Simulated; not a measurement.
# AlBW (Cmcm): further runs

One crystal, AlBW, is run at these levels: PBEsol; tasks: relaxation of cell and atoms.

All numbers are computed with an electronic-structure code; they aren't measurements. Logs are shortened: lines on timing, memory, paths and dates and some standing lists are left out, and cuts for length are marked.

### 1 The crystal as given

It takes space group Cmcm (No. 63, orthorhombic). The conventional cell has a = 3.206 Å, b = 13.917 Å, c = 3.104 Å, α = 90.00°, β = 90.00°, γ = 90.00°. Around W (site symmetry m2m) lie 6 B at 2.36 Å and 4 Al at 2.70 Å. Around Al (site symmetry m2m) lie 1 B at 2.30 Å and 4 Al at 2.63 Å. B (site symmetry m2m) has 2 B at 1.83 Å as nearest neighbours.

The cell comes from a database or a generator and needn't be the stable form of this composition.

### 2 Relaxation of cell and atoms, PBEsol

input.yaml reads:

```yaml
crystal:
  lattice:
    - [1.60298037, -6.95869978, 0.0]
    - [1.60298037, 6.95869978, 0.0]
    - [0.0, 0.0, 3.10444525]
  atoms:
    - { symbol: W, position: [0.90958175, 0.09041825, 0.25] }
    - { symbol: W, position: [0.09041825, 0.90958175, 0.75] }
    - { symbol: Al, position: [0.30013847, 0.69986153, 0.75] }
    - { symbol: Al, position: [0.69986153, 0.30013847, 0.25] }
    - { symbol: B, position: [0.46548471, 0.53451529, 0.75] }
    - { symbol: B, position: [0.53451529, 0.46548471, 0.25] }
hamiltonian:
  xc: pbesol
  pseudopotentials: { kind: paw }
kpoints:
  mp_grid: { grid: [9, 9, 9] }
scf:
  occupations: { method: fermi_dirac, width: 0.05 }
output:
  forces: true
  stress: true
  eigenvalues: true
relax:
  f_tol: 0.01
  max_steps: 40
  cell: { stress_tol: 0.05 }
```

Potentials or basis: built-in PAW.

Command:

```console
$ dft run input.yaml --threads 2 --pin off --max-ram 5632MiB --backend cpu --events-out ev --progress --plain --runs-dir out
```

Output:

```text
Warning: RAYON_NUM_THREADS=2 ignored (pool sized by the plan → 2); use --threads N
basis.fft_grid_basis auto: the FFT boxes are laid along the combinations [[1, 1, 0], [0, 1, 0], [0, 0, 1]] of the cell's own vectors, 3.206, 7.141 and 3.104 Å long. The dense box has 24×48×24 points. Along the cell's own vectors, as sized, it would have 48×48×24, 2.00 times as many. Of the 8 symmetry operations that the crystal satisfies within crystal.symmetry.tolerance (time reversal apart; of a slab, those that keep its plane) the dense box along the cell's own vectors carries 8, and the one as laid loses 4 of those. basis.fft_grid_basis: typed keeps the cell's own vectors: state it where this run's energies or levels are differenced outside the engine with another run's, or held beside a run that keeps those vectors.
Engine: dft, aarch64-unknown-linux-gnu
Pseudopotentials: kind: paw
Pseudopotential: W, paw, valence charge 14, recommended cutoff 420 eV (normal), W.paw
Pseudopotential: Al, paw, valence charge 3, recommended cutoff 420 eV (normal), Al.paw
Pseudopotential: B, paw, valence charge 3, recommended cutoff 420 eV (normal), B.paw
Functional definition: PBEsol
  exchange = pbesol_x
  correlation = pbesol_c
Crystal: 6 atoms, lattice volume = 69.258 Å³
Basis set: ecut = 420 eV, 1361 PW (Γ), FFT grids on a1+a2, a2, a3, exchange–correlation on 48×96×48 points (8 copies of the dense FFT grid, shifted against one another)
Bands: 26, of which v1, the nominal top of the filled ones, is band 20 counted from 1 (19 counted from 0)
Symmetry: 8 space group operations
Space group: Cmcm (ITA 63), of the structure as read, at distance tolerance 4.1e-5 Å
k-points: 125 of 729
Non-local potential: W, projectors of the file, l = 0: 3, l = 1: 2, l = 2: 2, l = 3: 1
Non-local potential: Al, projectors of the file, l = 0: 2, l = 1: 2, l = 2: 1
Non-local potential: B, projectors of the file, l = 0: 2, l = 1: 2, l = 2: 1
PAW form: soft (Blöchl's): semilocal exchange-correlation on the pseudo side does not see the compensation charge
PAW frozen core: W, regenerated for the run's functional, and the local potential with it (the file was generated under x = pbe(κ = 0.804, μ = 0.2195149727645171), c = pbe(β = 0.06672455060314922))
PAW frozen core: Al, regenerated for the run's functional, and the local potential with it (the file was generated under x = pbe(κ = 0.804, μ = 0.2195149727645171), c = pbe(β = 0.06672455060314922))
PAW frozen core: B, regenerated for the run's functional, and the local potential with it (the file was generated under x = pbe(κ = 0.804, μ = 0.2195149727645171), c = pbe(β = 0.06672455060314922))
PAW one-centre angular grid: W, 590 points (default); XC on 64 Gauss nodes
PAW one-centre angular grid: Al, 110 points (default); XC on 64 Gauss nodes
PAW one-centre angular grid: B, 110 points (default); XC on 64 Gauss nodes
Initial density: superposition of atomic densities (neutral atoms: chi_scale 0, normalization atom), corrected by the library's trained network
Initial wavefunctions: pseudopotential atomic-orbital guess
Functional: x = pbesol(κ = 0.804, μ = 0.12345679012345678), c = pbesol(β = 0.046)
SCF iter   1: F=—  HF=-21869.584561 eV  |F-HF|=—  |Δ(HF+E_count)|=         —  Δρ=3.84e-3  dr2=1.54e-2  ethr=1.77e-3  ⟨swp⟩=6.6  Hψ=16498  notcnv=0
preconditioner: auto → Kerker (q_TF=auto, 2.490 Å⁻¹)  [metal: Δε(μ)=0.014 eV  Ē_g=7.589 eV  σ=0.050 eV  W_gap=0.07  n_scr=18 (ndim 8)  ℏωp=21.9 eV  f_vac=0.000  D(μ)=1.20/eV (n_scr^D=2)]
SCF iter   2: F=—  HF=-21869.582141 eV  |F-HF|=—  |Δ(HF+E_count)|=   2.42e-3  Δρ=2.07e-3  dr2=5.01e-3  ethr=3.84e-5  ⟨swp⟩=1.1  Hψ=4264  notcnv=0  defer=1
SCF iter   3: F=—  HF=-21869.581079 eV  |F-HF|=—  |Δ(HF+E_count)|=   1.06e-3  Δρ=2.26e-4  dr2=9.01e-5  ethr=1.25e-5  ⟨swp⟩=2.0  Hψ=4420  notcnv=0  defer=1
SCF iter   4: F=—  HF=-21869.581025 eV  |F-HF|=—  |Δ(HF+E_count)|=   5.48e-5  Δρ=5.33e-5  dr2=3.58e-6  ethr=2.25e-7  ⟨swp⟩=2.0  Hψ=4585  notcnv=0  defer=1
[... 80 lines left out ...]
Free energy (F): -21869.584446 eV
Harris-Foulkes:  -21869.584446 eV  (|F-HF|=7.28e-12)
Internal energy: -21869.574570 eV  (E = F + TS)
E sigma→0 (E₀):  -21869.579508 eV
Entropy (-TS):   -0.009876 eV (-1.646 meV/atom)
Fermi energy:    16.861993 eV
--- Per-component energies (eV) ---
  E_band       = -212.175272
  E_kinetic    = 1058.036959
  E_local      = -2429.605562  (includes V_loc(G=0)·N_el)
  E_nonlocal   = 49.205819
  E_hartree    = 999.283518
  E_xc         = -679.092119
  E_vxc        = -619.408085  (∫ρ·V_xc dr)
  E_paw        = -17934.022637  (= ΣΔE_a)
  E_vpaw       = -268.971317  (= ΣTr[D̂ρ^β])
  E_aug_tail   = -0.000123  (compensation charges beyond the density's cutoff)
  E_ewald      = -2933.891710
  E_core_change = 0.511284  (= ΣΔE_core)
  E_smearing   = -0.009876  (= −TS)
  E_closure    = 0.000000  (closes the sum)
  Σ components = -21869.584446   (vs F -21869.584446, Δ=0.00e0)
--- Forces (eV/Å), atoms counted from 1 ---
  atom   1  W      0.00000000     0.00041632     0.00000000
  atom   2  W      0.00000000    -0.00041632     0.00000000
  atom   3  Al     0.00000000     0.00028086     0.00000000
  atom   4  Al     0.00000000    -0.00028086     0.00000000
  atom   5  B      0.00000000    -0.00569770     0.00000000
  atom   6  B      0.00000000     0.00569770     0.00000000
  max |Σ_I F_I| component: 0.00e0 eV/Å
--- Stress (GPa, compression-positive) ---
       -0.023509       0.000000       0.000000
        0.000000      -0.030994       0.000000
        0.000000       0.000000      -0.005779
  P = ⅓ Tr σ = -0.0201 GPa (-0.201 kbar)
--- Band table (eV; the first three rows and the last of 125) ---
  k-point 0: bands = ["-57.3595", "-57.3345", "-21.8168", "-21.6794", "-21.6200", "-21.5903", "-21.4896", "-21.4607", "2.9868", "6.6910", "7.0026", "11.9848", "12.1796", "12.2107", "12.2361", "12.6954", "13.7319", "16.2407", "16.9498", "17.2348", "17.9117", "17.9776", "18.9571", "19.2045", "20.0773", "20.4352"]
  k-point 1: bands = ["-57.3573", "-57.3338", "-21.8094", "-21.6739", "-21.6343", "-21.6180", "-21.5222", "-21.4567", "3.1806", "6.9353", "7.1424", "10.9635", "12.1084", "12.2019", "12.7977", "13.1623", "13.7745", "15.7247", "16.5154", "16.9988", "17.1406", "17.5737", "19.3280", "19.9773", "20.0174", "20.7559"]
  k-point 2: bands = ["-57.3514", "-57.3322", "-21.8019", "-21.7319", "-21.6592", "-21.6135", "-21.5899", "-21.4625", "3.7345", "7.5598", "7.6133", "9.6107", "12.2400", "12.3803", "12.9547", "12.9553", "14.0655", "14.5325", "16.1869", "16.4499", "16.9365", "17.0489", "19.2318", "19.7789", "19.9996", "20.1058"]
  k-point 124: bands = ["-57.3370", "-57.3327", "-21.8924", "-21.8891", "-21.6235", "-21.6131", "-21.5763", "-21.5283", "5.6906", "6.7854", "8.6694", "9.8746", "11.2821", "12.1805", "12.4106", "12.7868", "12.8701", "13.1764", "16.3469", "16.5618", "16.8725", "17.5501", "18.7709", "19.1074", "19.9199", "20.2456"]
--- Relaxed structure (5 steps of the walk, 5 accepted, 1 SCFs on fresh bases) ---
  F+E_penalty+E_count = -21869.58444581 eV   max|allowed force component| = 5.698e-3 eV/Å   (the final SCF, on the basis selected at the relaxed cell)
  cell:  # Å, volume = 68.8945 Å³
    - [1.5962221816656204, -6.963633885051888, 0.0]
    - [1.5962221816656204, 6.963633885051888, 0.0]
    - [0.0, 0.0, 3.099025285697563]
  atoms:
    - { symbol: W, position: [0.9099723510057514, 0.09002764899424859, 0.25] }
    - { symbol: W, position: [0.09002764899424859, 0.9099723510057514, 0.7500000000000001] }
    - { symbol: Al, position: [0.3003465848108916, 0.6996534151891084, 0.7500000000000001] }
    - { symbol: Al, position: [0.6996534151891084, 0.3003465848108916, 0.25] }
    - { symbol: B, position: [0.46575794588292085, 0.5342420541170791, 0.7500000000000001] }
    - { symbol: B, position: [0.5342420541170791, 0.46575794588292085, 0.25] }
```

Wall time 43 s (2 threads of Arm Neoverse V1, shared host); peak memory 0.48 GiB.

Results:

* Free energy: -21869.5844 eV
* Relaxed volume: 11.48 Å³/atom
* Relaxed cell: a = 7.144 Å, b = 7.144 Å, c = 3.099 Å, α = 90.00°, β = 90.00°, γ = 154.18°
* Space group after relaxing (to 0.05 Å): Cmcm (No. 63)
* Energy gained by relaxing: 0.6 meV/atom
* Ionic steps: 6
* Pressure after relaxing: 0.0 GPa
* Largest force after relaxing: 0.006 eV/Å
* Band gap on the k mesh: none (metal or under the smearing width)

Forces in eV/Å, atoms in the order of the input:
```
W    0.000  0.000  0.000
W    0.000  0.000  0.000
Al   0.000  0.000  0.000
Al   0.000  0.000  0.000
B    0.000 -0.006  0.000
B    0.000  0.006  0.000
```

Step by step:
| step | energy change (eV) | largest force (eV/Å) | volume (Å³) |
| --- | --- | --- | --- |
| 1 | 0.0000 | 0.1611 | 69.26 |
| 2 | -0.0029 | 0.1127 | 68.76 |
| 3 | -0.0036 | 0.0280 | 68.85 |
| 4 | -0.0037 | 0.0168 | 68.89 |
| 5 | -0.0037 | 0.0057 | 68.89 |
| 6 | -0.0034 | 0.0057 | 68.89 |

Final structure:
```
W Al B
1.0
     1.59622   -6.96363    0.00000
     1.59622    6.96363    0.00000
     0.00000    0.00000    3.09903
W Al B
2 2 2
Cartesian
  1.5962 -5.7098 0.7748
  1.5962 5.7098 2.3243
  1.5962 2.7806 2.3243
  1.5962 -2.7806 0.7748
  1.5962 0.4769 2.3243
  1.5962 -0.4769 0.7748
```

Levels at points of the mesh, in eV from the Fermi level:
```
           k point  band 17  band 18  band 19  band 20  band 21  band 22  band 23  band 24
(0.00, 0.00, 0.00)    -3.13    -0.62     0.09     0.37     1.05     1.12     2.10     2.34
```

Caveat: the plane-wave basis is chosen anew once the cell has moved, so the energies of steps on either side of that aren't comparable; the PAW data sets come from PBE, with cores solved anew for the run's functional, which leaves a small shift of forces and pressure. Spin-orbit coupling is left out, which matters for the levels of W.

### 3 Relaxation of cell and atoms, PBEsol, target pressure 2 GPa, at which the enthalpy is minimised

Changes to input.yaml since step 2:

```diff
@@ -26,2 +26,2 @@
   max_steps: 40
-  cell: { stress_tol: 0.05 }
+  cell: { stress_tol: 0.05, p_target: 2.0 }
```

Potentials or basis: built-in PAW.

Command:

```console
$ dft run input.yaml --threads 2 --pin off --max-ram 5632MiB --backend cpu --events-out ev --progress --plain --runs-dir out
```

It took 52 s on 2 threads of Arm Neoverse V1, shared host; peak memory 0.49 GiB.

The run converged. Its results:

* Free energy: -21869.5810 eV
* Relaxed volume: 11.39 Å³/atom
* Relaxed cell: a = 7.121 Å, b = 7.121 Å, c = 3.092 Å, α = 90.00°, β = 90.00°, γ = 154.16°
* Space group after relaxing (to 0.05 Å): Cmcm (No. 63)
* Energy change on relaxing (the enthalpy is what falls): +0.0 meV/atom
* Ionic steps: 7
* Pressure after relaxing: 2.0 GPa
* Band gap on the k mesh: none (metal or under the smearing width)

Final structure:
```
CELL_PARAMETERS angstrom
1.59201 -6.94114 0.00000
1.59201 6.94114 0.00000
0.00000 0.00000 3.09158
ATOMIC_POSITIONS crystal
W 0.90979 0.09021 0.25000
W 0.09021 0.90979 0.75000
Al 0.30013 0.69987 0.75000
Al 0.69987 0.30013 0.25000
B 0.46567 0.53433 0.75000
B 0.53433 0.46567 0.25000
```

Levels at points of the mesh, in eV from the Fermi level:
```csv
k point,band 16,band 17,band 18,band 19,band 20,band 21,band 22,band 23,band 24,band 25
"(0.00, 0.00, 0.00)",-4.20,-3.14,-0.63,0.09,0.39,1.07,1.12,2.12,2.39,3.22
```

Caveat: the plane-wave basis is chosen anew once the cell has moved, so the energies of steps on either side of that aren't comparable; the PAW data sets come from PBE, with cores solved anew for the run's functional, which leaves a small shift of forces and pressure.

### 4 Relaxation of cell and atoms, PBEsol, target pressure 5 GPa, at which the enthalpy is minimised

Changes to input.yaml since step 3:

```diff
@@ -26,2 +26,2 @@
   max_steps: 40
-  cell: { stress_tol: 0.05, p_target: 2.0 }
+  cell: { stress_tol: 0.05, p_target: 5.0 }
```

Command:

```console
$ dft run input.yaml --threads 2 --pin off --max-ram 5632MiB --backend cpu --events-out ev --progress --plain --runs-dir out
```

Run time: 52 s. Hardware: 2 threads of Arm Neoverse V1, shared host; peak memory 0.48 GiB.

Results (log left out):

- Free energy: -21869.5635 eV
- Relaxed volume: 11.25 Å³/atom
- Relaxed cell: a = 7.090 Å, b = 7.090 Å, c = 3.081 Å, α = 90.00°, β = 90.00°, γ = 154.15°
- Space group after relaxing (to 0.05 Å): Cmcm (No. 63)
- Energy change on relaxing (the enthalpy is what falls): +2.9 meV/atom
- Ionic steps: 7
- Pressure after relaxing: 5.0 GPa
- Band gap on the k mesh: none (metal or under the smearing width)

The path:
```tsv
step	energy change (eV)	largest force (eV/Å)	volume (Å³)
1	0.0000	0.1611	69.26
2	0.0471	0.0588	66.77
3	0.0154	0.0395	67.56
4	0.0161	0.0220	67.53
5	0.0163	0.0140	67.53
6	0.0164	0.0007	67.52
7	0.0175	0.0005	67.52
```

Final structure:
```yaml
crystal:
  lattice:
    - [1.58596, -6.91031, 0.00000]
    - [1.58596, 6.91031, 0.00000]
    - [0.00000, 0.00000, 3.08050]
  atoms:
    - { symbol: W, position: [0.90954, 0.09046, 0.25000] }
    - { symbol: W, position: [0.09046, 0.90954, 0.75000] }
    - { symbol: Al, position: [0.29985, 0.70015, 0.75000] }
    - { symbol: Al, position: [0.70015, 0.29985, 0.25000] }
    - { symbol: B, position: [0.46552, 0.53448, 0.75000] }
    - { symbol: B, position: [0.53448, 0.46552, 0.25000] }
```

Levels at points of the mesh, in eV from the Fermi level:
| k point | band 18 | band 19 | band 20 | band 21 | band 22 | band 23 |
| --- | --- | --- | --- | --- | --- | --- |
| (0.00, 0.00, 0.00) | -0.63 | 0.10 | 0.41 | 1.09 | 1.14 | 2.15 |

Caveat: the plane-wave basis is chosen anew once the cell has moved, so the energies of steps on either side of that aren't comparable; the PAW data sets come from PBE, with cores solved anew for the run's functional, which leaves a small shift of forces and pressure. Spin-orbit coupling is left out, which matters for the levels of W.

### 5 Relaxation of cell and atoms, PBEsol, target pressure 10 GPa, at which the enthalpy is minimised

Changes to input.yaml since step 4:

```diff
@@ -23,2 +23,6 @@
   eigenvalues: true
+  write_density: true
+  write_potential: true
+  elf: true
+  volumetric_format: npy
 relax:
@@ -26,2 +30,2 @@
   max_steps: 40
-  cell: { stress_tol: 0.05, p_target: 5.0 }
+  cell: { stress_tol: 0.05, p_target: 10.0 }
```

Command:

```console
$ dft run input.yaml --threads 2 --pin off --max-ram 5632MiB --backend cpu --events-out ev --progress --plain --runs-dir out
```

Wall time 56 s (2 threads of Arm Neoverse V1, shared host); peak memory 0.49 GiB.

It converged, with:

```
Free energy                                            : -21869.5063 eV
Relaxed volume                                         : 11.05 Å³/atom
Relaxed cell                                           : a = 7.042 Å, b = 7.042 Å, c = 3.063 Å, α = 90.00°, β = 90.00°, γ = 154.13°
Space group after relaxing (to 0.05 Å)                 : Cmcm (No. 63)
Energy change on relaxing (the enthalpy is what falls) : +12.5 meV/atom
Ionic steps                                            : 7
Pressure after relaxing                                : 10.0 GPa
Band gap on the k mesh                                 : none (metal or under the smearing width)
```

Step by step:
```csv
step,energy change (eV),largest force (eV/Å),volume (Å³)
1,0.0000,0.1611,69.26
2,0.1962,0.1231,64.82
3,0.0670,0.0728,66.39
4,0.0715,0.0253,66.31
5,0.0727,0.0144,66.29
6,0.0730,0.0012,66.29
7,0.0748,0.0007,66.29
```

Final structure:
```cif
data_structure
_symmetry_space_group_name_H-M 'P 1'
_symmetry_Int_Tables_number 1
_cell_length_a 7.0422
_cell_length_b 7.0422
_cell_length_c 3.0632
_cell_angle_alpha 90.000
_cell_angle_beta 90.000
_cell_angle_gamma 154.128
_cell_volume 66.29
loop_
_atom_site_label
_atom_site_type_symbol
_atom_site_fract_x
_atom_site_fract_y
_atom_site_fract_z
_atom_site_occupancy
W1 W 0.90918 0.09082 0.25000 1
W2 W 0.09082 0.90918 0.75000 1
Al1 Al 0.29944 0.70056 0.75000 1
Al2 Al 0.70056 0.29944 0.25000 1
B1 B 0.46530 0.53470 0.75000 1
B2 B 0.53470 0.46530 0.25000 1
```

Levels at points of the mesh, in eV from the Fermi level:
```csv
k point,band 18,band 19,band 20,band 21,band 22,band 23
"(0.00, 0.00, 0.00)",-0.64,0.11,0.44,1.13,1.16,2.20
```

Caveat: the plane-wave basis is chosen anew once the cell has moved, so the energies of steps on either side of that aren't comparable; the PAW data sets come from PBE, with cores solved anew for the run's functional, which leaves a small shift of forces and pressure. Spin-orbit coupling is left out, which matters for the levels of W.

(Continued in part 2 of 2.)
